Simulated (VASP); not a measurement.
# CaCd (Pm-3m) in VASP: density of states with PBE+ULG

Aim: the density of states of CaCd with PBE+ULG.

All numbers are computed with VASP 6.6.1; they aren't measurements. Logs are shortened: lines on timing, memory, paths and dates and some standing lists are left out, and cuts for length are marked.

### Step 1. The undisturbed crystal

The structure is cubic, space group Pm-3m (No. 221). Conventional cell: a = 3.809 Å, b = 3.809 Å, c = 3.809 Å, α = 90.00°, β = 90.00°, γ = 90.00°. Cd (site symmetry m-3m) has 8 Ca at 3.30 Å as nearest neighbours. Around Ca (site symmetry m-3m) lie 8 Cd at 3.30 Å.

The cell comes from a database or a generator and needn't be the stable form of this composition.

### Step 2. Density of states, PBE+ULG, spin-orbit coupling, no magnetisation (cell strained at random at fixed volume)

POSCAR

```
CaCd
1.0
    3.8067330000     -0.0552510000      0.0138750000
   -0.0552510000      3.8279180000      0.0299940000
    0.0138750000      0.0299940000      3.7942940000
Cd Ca
1 1
Cartesian
    1.8826785000      1.9013305000      1.9190815000
    0.0000000000      0.0000000000      0.0000000000
```

INCAR.step1

```
ALGO = Normal
EDIFF = 1E-6
ENCUT = 520
GGA = PE
GGA_COMPAT = False
ISIF = 2
ISMEAR = 0
IVDW = 3
LASPH = True
LCHARG = True
LNONCOLLINEAR = True
LREAL = False
LSORBIT = True
LWAVE = False
MAGMOM = 0 0 0 0 0 0
NBANDS = 34
NELM = 60
PREC = Accurate
SIGMA = 0.01
```

KPOINTS.step1

```
k-points
0
Gamma
  5 5 5
```

INCAR.step2

```
ALGO = Normal
EDIFF = 1E-6
ENCUT = 520
GGA = PE
GGA_COMPAT = False
ICHARG = 11
ISIF = 2
ISMEAR = -5
IVDW = 3
LASPH = True
LCHARG = False
LNONCOLLINEAR = True
LORBIT = 11
LREAL = False
LSORBIT = True
LWAVE = False
MAGMOM = 0 0 0 0 0 0
NBANDS = 34
NEDOS = 2001
NELM = 60
PREC = Accurate
SIGMA = 0.01
```

KPOINTS.step2

```
k-points
0
Gamma
  8 8 8
```

Potentials or basis: VASP PAW PBE potentials, release 64 (Cd, Ca_sv).

Run with:

```
cat potpaw_PBE.64/Cd/POTCAR potpaw_PBE.64/Ca_sv/POTCAR > POTCAR
cp INCAR.step1 INCAR
cp KPOINTS.step1 KPOINTS
mpirun -np 1 vasp_ncl > vasp.out
cp INCAR.step2 INCAR
cp KPOINTS.step2 KPOINTS
mpirun -np 1 vasp_ncl > vasp.out
```

OUTCAR:

```text
EDIFF = 1E-6
   ENCUT = 520
   GGA = PE
   ICHARG = 11
   ISIF = 2
   ISMEAR = -5
   IVDW = 3
   LASPH = True
   LNONCOLLINEAR = True
   LORBIT = 11
   LREAL = False
   LSORBIT = True
   NELM = 60
   PREC = Accurate
  IVDW =   3

 ion  position               nearest neighbor table
   1  0.500  0.500  0.500-   2 3.24   2 3.24   2 3.29   2 3.29   2 3.32   2 3.32   2 3.34   2 3.34

   2  0.000  0.000  0.000-   1 3.24   1 3.24   1 3.29   1 3.29   1 3.32   1 3.32   1 3.34   1 3.34

  LATTYP: Found a triclinic cell.
 ALAT       =     6.6813198375
 B/A-ratio  =     1.2903029540
 C/A-ratio  =     0.5679174191
 COS(alpha) =     0.0006187388
 COS(beta)  =     0.5728104329
 COS(gamma) =     0.7800509953

  Lattice vectors:

 A1 = (  -3.8481090000,   3.9131630000,   3.8104130000)
 A2 = (  -7.6687170000,   3.9384200000,   0.0022440000)
 A3 = (   0.0138750000,   0.0299940000,   3.7942940000)

Analysis of symmetry for initial positions (statically):
=====================================================================
 Subroutine PRICEL returns:
 Original cell was already a primitive cell.

 Routine SETGRP: Setting up the symmetry group for a
 triclinic supercell.

 Subroutine GETGRP returns: Found  2 space group operations
 (whereof  2 operations were pure point group operations)
 out of a pool of  2 trial point group operations.

The static configuration has the point symmetry S_2 .

Analysis of symmetry for dynamics (positions and initial velocities):
=====================================================================
 Subroutine PRICEL returns:
 Original cell was already a primitive cell.

 Routine SETGRP: Setting up the symmetry group for a
 triclinic supercell.

 Subroutine GETGRP returns: Found  2 space group operations
 (whereof  2 operations were pure point group operations)
 out of a pool of  2 trial point group operations.

The dynamic configuration has the point symmetry S_2 .

Analysis of structural, dynamic, and magnetic symmetry:
=====================================================================
 Subroutine PRICEL returns:
 Original cell was already a primitive cell.
[... 1065 lines left out ...]
  -------------------------------------------------------------------------------------
  Total       0.14148     0.10537     0.17686     0.16913    -0.02458     0.04849
  in kB       4.10098     3.05429     5.12653     4.90250    -0.71241     1.40550
  external pressure =        4.09 kB  Pullay stress =        0.00 kB

 VOLUME and BASIS-vectors are now :
 -----------------------------------------------------------------------------
  energy-cutoff  :      520.00
  volume of cell :       55.27
      direct lattice vectors                 reciprocal lattice vectors
     3.806733000 -0.055251000  0.013875000     0.262751213  0.003800235 -0.000990871
    -0.055251000  3.827918000  0.029994000     0.003800235  0.261309762 -0.002079558
     0.013875000  0.029994000  3.794294000    -0.000990871 -0.002079558  0.263573704

 POSITION                                       TOTAL-FORCE (eV/Angst)
 -----------------------------------------------------------------------------------
      1.88268      1.90133      1.91908        -0.000000     -0.000000     -0.000000
      0.00000      0.00000      0.00000         0.000000      0.000000      0.000000
 -----------------------------------------------------------------------------------
    total drift:                                0.000000      0.000000      0.000000

  FREE ENERGIE OF THE ION-ELECTRON SYSTEM (eV)
  ---------------------------------------------------
  free  energy   TOTEN  =        -3.5288738113 eV

  energy  without entropy=       -3.5288738113  energy(sigma->0) =       -3.52887381

 Spin-Orbit-Coupling matrix elements

 Ion:    1  E_soc:     -0.0685496
 l=   1
     0.0000000    -0.0041437    -0.0041839
    -0.0041437     0.0000000    -0.0041450
    -0.0041839    -0.0041450     0.0000000
 l=   2
     0.0000000    -0.0014911     0.0000000    -0.0014912    -0.0057759
    -0.0014911     0.0000000    -0.0043326    -0.0014914    -0.0014447
     0.0000000    -0.0043326     0.0000000    -0.0043312     0.0000000
    -0.0014912    -0.0014914    -0.0043312     0.0000000    -0.0014441
    -0.0057759    -0.0014447     0.0000000    -0.0014441     0.0000000
 l=   3
     0.0000000     0.0000000     0.0000000     0.0000000     0.0000000     0.0000000     0.0000000
     0.0000000     0.0000000     0.0000000     0.0000000     0.0000000     0.0000000     0.0000000
     0.0000000     0.0000000     0.0000000     0.0000000     0.0000000     0.0000000     0.0000000
     0.0000000     0.0000000     0.0000000     0.0000000     0.0000000     0.0000000     0.0000000
     0.0000000     0.0000000     0.0000000     0.0000000     0.0000000     0.0000000     0.0000000
     0.0000000     0.0000000     0.0000000     0.0000000     0.0000000     0.0000000     0.0000000
     0.0000000     0.0000000     0.0000000     0.0000000     0.0000000     0.0000000     0.0000000

 Ion:    2  E_soc:     -0.0056905
 l=   1
     0.0000000    -0.0009674    -0.0009671
    -0.0009674     0.0000000    -0.0009644
    -0.0009671    -0.0009644     0.0000000
 l=   2
     0.0000000     0.0000035     0.0000000     0.0000033     0.0000147
     0.0000035     0.0000000     0.0000108     0.0000033     0.0000036
     0.0000000     0.0000108     0.0000000     0.0000109     0.0000000
     0.0000033     0.0000033     0.0000109     0.0000000     0.0000036
     0.0000147     0.0000036     0.0000000     0.0000036     0.0000000
 l=   3
     0.0000000     0.0000000     0.0000000     0.0000000     0.0000000     0.0000000     0.0000000
     0.0000000     0.0000000     0.0000000     0.0000000     0.0000000     0.0000000     0.0000000
     0.0000000     0.0000000     0.0000000     0.0000000     0.0000000     0.0000000     0.0000000
     0.0000000     0.0000000     0.0000000     0.0000000     0.0000000     0.0000000     0.0000000
     0.0000000     0.0000000     0.0000000     0.0000000     0.0000000     0.0000000     0.0000000
     0.0000000     0.0000000     0.0000000     0.0000000     0.0000000     0.0000000     0.0000000
     0.0000000     0.0000000     0.0000000     0.0000000     0.0000000     0.0000000     0.0000000

 total charge

# of ion       s       p       d       tot
------------------------------------------
    1        0.609   0.286   9.445  10.340
    2        2.062   5.842   0.229   8.133
--------------------------------------------------
tot          2.670   6.128   9.674  18.473

 magnetization (x)

# of ion       s       p       d       tot
------------------------------------------
    1       -0.000  -0.000   0.000  -0.000
    2       -0.000  -0.000  -0.000  -0.000
--------------------------------------------------
tot         -0.000  -0.000  -0.000  -0.000

 magnetization (y)

# of ion       s       p       d       tot
------------------------------------------
    1       -0.000   0.000  -0.000   0.000
    2        0.000   0.000   0.000   0.000
--------------------------------------------------
tot          0.000   0.000   0.000   0.000

 magnetization (z)

# of ion       s       p       d       tot
------------------------------------------
    1        0.000   0.000  -0.000   0.000
    2        0.000   0.000   0.000   0.000
--------------------------------------------------
tot          0.000   0.000   0.000   0.000
```

OSZICAR.step1:

```text
N       E                     dE             d eps       ncg     rms          rms(c)
DAV:   1     0.196015397052E+03    0.19602E+03   -0.10917E+04  4284   0.126E+03
DAV:   2     0.485981944358E+01   -0.19116E+03   -0.18530E+03  4530   0.368E+02
DAV:   3    -0.332006758844E+01   -0.81799E+01   -0.80824E+01  6714   0.739E+01
DAV:   4    -0.364485486041E+01   -0.32479E+00   -0.31979E+00  5856   0.957E+00
DAV:   5    -0.365505872031E+01   -0.10204E-01   -0.10200E-01  5854   0.127E+00    0.326E+00
DAV:   6    -0.345518442802E+01    0.19987E+00   -0.63703E-01  5148   0.711E+00    0.226E+00
DAV:   7    -0.344906619104E+01    0.61182E-02   -0.44013E-02  5140   0.154E+00    0.125E+00
DAV:   8    -0.344835190171E+01    0.71429E-03   -0.92783E-03  4916   0.104E+00    0.175E-01
DAV:   9    -0.344826708198E+01    0.84820E-04   -0.43009E-04  5816   0.186E-01    0.119E-01
DAV:  10    -0.344825851818E+01    0.85638E-05   -0.79326E-05  5580   0.629E-02    0.200E-02
DAV:  11    -0.344827111001E+01   -0.12592E-04   -0.47083E-05  5722   0.350E-02    0.110E-02
DAV:  12    -0.344827005965E+01    0.10504E-05   -0.65299E-06  4720   0.216E-02    0.330E-03
DAV:  13    -0.344826990034E+01    0.15931E-06   -0.57130E-07  3830   0.432E-03
   1 F= -.35428236E+01 E0= -.35427320E+01  d E =-.183149E-03  mag=    -0.0008     0.0001     0.0001
```

Run time: 10 min. Hardware: 1 thread of Intel Xeon Platinum 8559C (Emerald Rapids), shared host; peak memory 0.75 GiB.

Results:

```yaml
Valence_electrons_inside_the_program's_atomic_spheres: Cd 10.34; Ca 8.13
Dispersion_energy_per_atom: -0.047 eV
```
